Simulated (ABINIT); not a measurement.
**PtS in ABINIT: the effect of functional**

PtS:

```
CELL_PARAMETERS angstrom
3.49446 0.00000 0.00000
0.00000 3.49446 0.00000
0.00000 0.00000 6.11629
ATOMIC_POSITIONS crystal
Pt 0.00000 0.50000 0.00000
Pt 0.50000 0.00000 0.50000
S 0.00000 0.00000 0.25000
S 0.00000 0.00000 0.75000
```

The cell comes from a database or a generator and needn't be the stable form of this composition.

Alike in all runs:

```yaml
Program: ABINIT 10.8.3 (patched build)
Task: band structure
Potentials_or_basis: JTH PAW PBE v2.0
Cutoff: 653 eV
k_mesh: 8 × 8 × 5
Occupations: fermi-dirac, width 0.05 eV
Spin: no spin polarisation
```

Task: One run gave: gap on the mesh 0.25 eV; pressure -4.7 GPa. Which functional did it use?
A. BLYP
B. LDA
C. PBEsol
D. AM05

Result: B.

| functional | gap on the mesh (eV) | pressure (GPa) |
| --- | --- | --- |
| LDA | 0.25 | -4.7 |
| PBEsol | 0.29 | -1.7 |
| BLYP | 0.35 | 11.0 |
| AM05 | 0.29 | -1.7 |

Caveats: the PAW data sets were made with another functional, which shifts forces and pressure a little; spin-orbit coupling is left out, which moves the levels of the heavy elements; the atomic spheres overlap.

Wall time of the runs with 4 atoms in the input: LDA band structure, 5.7 min; BLYP band structure, 5.7 min; PBEsol band structure, 5.8 min; AM05 band structure, 6.1 min. They ran on one thread of Arm Neoverse V1. Launch command: `abinit run.abi > log 2>&1`. This isn't a like-for-like benchmark. The hosts were shared with other jobs.
